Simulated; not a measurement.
## Settings and field gradients in KMo3S3

Cell: a computed structure from the Materials Project (it need not be an observed phase), atoms as given.

Space group P6_3/m (No. 176); a = 8.8591, c = 4.4226 Å, γ = 120.00°.

| site | Wyckoff | site symmetry | x | y | z |
| --- | --- | --- | --- | --- | --- |
| K | 2d | -6.. | 0.3333 | 0.6667 | 0.7500 |
| Mo | 6h | m.. | 0.0325 | 0.8468 | 0.7500 |
| S | 6h | m.. | 0.3523 | 0.0640 | 0.7500 |

One atom of each set is listed.

Reference run. All values are calculated (DFT, PBE, plane waves and PAW, scalar-relativistic, 420 eV cutoff, Γ-centred 5×5×8 k-points, Fermi–Dirac smearing 0.05 eV), not measured.

It gives V_zz (10²¹ V/m²) Mo 6.65 (η 0.82), S -2.99 (η 0.03), K 0.68 (η 0.00). Each of these runs changes the input as listed (caps on SCF iterations aside):

A. basis.ecutrho_ratio: not typed → 8; scf.n_extra_bands: not typed → 16
B. basis.ecutrho_ratio: not typed → 1

(1) Which of these changes matter for the gradients?

Results:

(1) 

```
run  Mo V_zz (η)    S V_zz (η)   K V_zz (η)  largest change of a gradient tensor, all atoms                                         note
  A  6.65 (0.82)  -2.99 (0.03)  0.67 (0.00)                                            0.00                                    converged
  B  5.63 (0.49)  -2.93 (0.01)  0.33 (0.00)                                            1.84  converged; cutoff below the recommended one
```

Run B moves them most, on Mo (V_zz from 6.65 to 5.63); against its own size the tensor moves most on K among sites above 0.3 (by 0.34, V_zz from 0.68 to 0.33). Run B holds a density cutoff far too low, so its numbers aren't properties of the crystal.

On the reference run: The largest force is 0.4 eV/Å, so the atoms aren't at the calculated equilibrium and relaxing them would move these values. The run finds no gap above 0.1 eV (a metal, or nearly one), so the gradients can move by 10 % or more with the k-mesh. Without spin–orbit coupling (the program notes it for Mo) the gradients can shift by some per cent, and by up to a factor of two, as the program warns.

Time and hardware: 3 timed runs behind this (inputs of 14 atoms) took 57 to 83 s of wall time each, on one thread of Arm Neoverse V2. Launch command: `dft run input.yaml --threads 1 --pin off --max-ram 2560MiB --backend cpu --events-out ev --progress --plain --runs-dir out`. The hosts were shared, and the program was a development build.
